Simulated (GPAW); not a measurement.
**TbP in GPAW: convergence with smearing width (eV)**

Input of the first run (smearing width (eV) 0.5); the others differ in this setting and in those tied to it:

Contents of run.py:

```python
from ase.dft.bandgap import bandgap
from ase.io import read, write
from ase.units import GPa
from gpaw import GPAW, PW

atoms = read('POSCAR')
atoms.set_initial_magnetic_moments([6.0, 0.0])

calc = GPAW(mode=PW(800),
            xc='PBE',
            kpts={'size': (6, 6, 6), 'gamma': True},
            occupations={'name': 'methfessel-paxton', 'order': 0, 'width': 0.5},
            nbands=25,
            convergence={'density': 1e-05, 'energy': 1e-05},
            maxiter=100,
            txt='gpaw.txt')
atoms.calc = calc
energy = atoms.get_potential_energy()
forces = atoms.get_forces()
stress = atoms.get_stress()
calc.write('gs.gpw')
write('result.traj', atoms)
print(f'Energy: {energy:.6f} eV')
print('Forces (eV/A):')
print(forces.round(4))
print('Stress (GPa):', (stress / GPa).round(3))
print('Moments:', calc.get_magnetic_moments().round(3))
print('Fermi level:', round(calc.get_fermi_level(), 4), 'eV')
print(f'Gap: {bandgap(calc)[0]:.4f} eV, direct: {bandgap(calc, direct=True)[0]:.4f} eV')
```

POSCAR

```
TbP
1.0
    0.0000000000      2.8440000000      2.8440000000
    2.8440000000      0.0000000000      2.8440000000
    2.8440000000      2.8440000000      0.0000000000
Tb P
1 1
Direct
    0.0000000000      0.0000000000      0.0000000000
    0.5000000000      0.5000000000      0.5000000000
```

Potentials or basis: GPAW PAW data sets (gpaw-data 1.2.1), pw.

Launch:

```console
$ OMP_NUM_THREADS=1 python run.py
```

Hardware: 1 thread of Arm Neoverse V1, with other jobs on the host.

| smearing width (eV) | energy less the tightest run, at zero smearing (meV/atom) | pressure (GPa) | largest site moment (μB) | SCF cycles | CPU time (s) | peak memory (GiB) |
| --- | --- | --- | --- | --- | --- | --- |
| 0.5 | -85.71 | 0.52 | 5.83 | 16 | 69 | 0.23 |
| 0.3 | -40.70 | 0.15 | 5.85 | 16 | 68 | 0.23 |
| 0.2 | -20.03 | -0.12 | 5.86 | 16 | 71 | 0.23 |
| 0.15 | -11.31 | -0.30 | 5.87 | 16 | 72 | 0.23 |
| 0.1 | -4.94 | -0.54 | 5.88 | 17 | 74 | 0.22 |
| 0.05 | -1.48 | -0.80 | 5.88 | 17 | 73 | 0.22 |
| 0.025 | -0.27 | -0.93 | 5.88 | 17 | 74 | 0.22 |
| 0.01 | 0.00 | -1.01 | 5.89 | 17 | 73 | 0.22 |

Against the tightest run, the energy stays within 1 meV/atom from 0.025 on; the pressure stays within 0.1 GPa from 0.025 on; the largest site moment stays within 0.02 μB from 0.15 on. Narrower smearing needs a denser k mesh, so at a fixed mesh the narrowest width isn't the most accurate. The tightest run that finished is the yardstick and may itself not be fully converged.

Caveat, for the tightest run too: one-centre terms of the f shell are cut off; the magnetic or orbital state may not be the lowest; spin-orbit coupling is left out, which moves the levels of the heavy elements; without U or exact exchange the f levels are misplaced, which can close gaps and shift moments and volumes. The state reached can hang on the start; a lower one may exist.
